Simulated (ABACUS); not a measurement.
## AlP: equation of state with PBEsol

The system is AlP.

```
P Al
1.0
     0.00000    2.72550    2.72550
     2.72550    0.00000    2.72550
     2.72550    2.72550    0.00000
P Al
1 1
Cartesian
  4.0882 4.0882 4.0882
  0.0000 0.0000 0.0000
```

```yaml
Program: ABACUS 3.10.1
Task: equation of state
Functional: PBEsol
Potentials_or_basis: PseudoDojo NC SR 0.4.1 PBEsol standard
Cutoff: 599 eV
Density_cutoff: 2395 eV
Basis: plane waves
k_mesh: 8 × 8 × 8
Occupations: fermi-dirac, width 0.05 eV
Spin: no spin polarisation
```

| Item | Value |
| --- | --- |
| Equilibrium volume | 20.45 Å³/atom |
| Bulk modulus | 87 GPa |
| Pressure derivative of the bulk modulus | 4.1 |

Energy against volume, from the lowest point:
```csv
volume (Å³/atom),energy (meV/atom)
19.031,29.44
19.436,14.22
19.841,4.59
20.246,0.01
20.651,0.00
21.056,4.12
21.461,11.97
```

All runs of the series together: 19 s on 4 threads of AMD EPYC 7R43 64-Core Processor (Zen 3) (shared host).

Zero-point motion and thermal expansion aren't in these numbers.
